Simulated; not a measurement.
**How settings move the results for MnZn**

```
Mn Zn
1.0
     3.07000    0.00000    0.00000
     0.00000    3.07000    0.00000
     0.00000    0.00000    3.07000
Mn Zn
1 1
Direct
  0.00000 0.00000 0.00000
  0.50000 0.50000 0.50000
```

Atoms are numbered in the order listed.

The conventional cell has a = 3.070 Å, b = 3.070 Å, c = 3.070 Å, α = 90.00°, β = 90.00°, γ = 90.00°. Mn (atom 1) is surrounded by 8 Zn at 2.66 Å. Zn (atom 2) is surrounded by 8 Mn at 2.66 Å.

The cell comes from COD entry 1522571, which wasn't checked; take it as a given geometry.

The magnetic state is the one reached from the start moments; no search over orders was made, so it needn't be the ground state.

Method: DFT, PBE, all-electron LAPW, scalar-relativistic.

Settings: a Γ-centred 13×13×13 k mesh, Fermi–Dirac smearing of 0.08 eV, basis error target 1 meV/atom, spin-polarised from start moments Mn1 4 μB. One setting is then changed at a time.

| basis error target (meV/atom) | free energy less the base's (meV/atom) | P (GPa) | moment (μB) | cutoff chosen (eV) |
| --- | --- | --- | --- | --- |
| 1 (base) | 0.0 | -5.04 | 3.222 | 263 |
| 3 | 0.4 | -5.03 | 3.223 | 231 |
| 10 | 2.0 | -4.98 | 3.226 | 198 |
| 30 | ? | ? | 3.227 | 169 |
| 0.1 | -0.2 | -5.05 | 3.222 | 334 |

(1) Fill in "P (GPa)" for the row "30".

(2) Give the missing entry: row "30", column "free energy less the base's (meV/atom)".

Answers

(1) -4.91.

(2) 6.6.

Timing: 5 timed runs behind this (inputs of 2 atoms) took 26 to 78 s of wall time each (median 38 s), on one thread (processor not recorded). The program was a development build.
